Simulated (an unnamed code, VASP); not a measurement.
BiSe: VASP beside the unnamed code

```
Bi Se
1.0
     0.00000    2.99500    2.99500
     2.99500    0.00000    2.99500
     2.99500    2.99500    0.00000
Bi Se
1 1
Direct
  0.00000 0.00000 0.00000
  0.50000 0.50000 0.50000
```

Alike in both runs: task electric field gradients; functional PBEsol; k mesh 8 × 8 × 8; occupations fermi-dirac, width 0.01 eV; no spin polarisation.

```csv
,VASP,unnamed code
version,VASP 6.6.1,unnamed code
potentials or method,"VASP PAW PBE potentials, release 64 (Bi_d, Se)","PAW with the unnamed code's default frozen-core files, scalar-relativistic"
plane-wave cutoff (eV),520,420
valence electrons in the cell,21,31
```

```tsv
	VASP	unnamed code	unnamed code less VASP
pressure (GPa)	2.7	2.7	-0.03
Vzz of the field gradient on the site that differs most (V/Å²)	0.0	0.0	0.00
```

With one functional, cell and mesh, what is left measures potentials, basis and numerics. The two sets of potentials don't hold the same shells in valence. The unnamed code warned: «gradients_without_spin_orbit».

Caveats: the PAW data sets were made with another functional, which shifts forces and pressure a little (VASP).

Run times:

|  | VASP | unnamed code |
| --- | --- | --- |
| wall time | not given | 7.3 s |
| run on | 1 core | 1 thread |
| processor | Intel Xeon Platinum 8488C (Sapphire Rapids) | not recorded |
| launch command | `mpirun -np 1 vasp_std > vasp.out` | `dft run input.yaml --threads 1 --pin off --max-ram 2048MiB --backend cpu --events-out ev --progress --plain --runs-dir out` |

Each run was timed once on a shared host, so it is rough. A time includes anything else that the run computed. The unnamed code was a development build. These times show the scale of the cost.
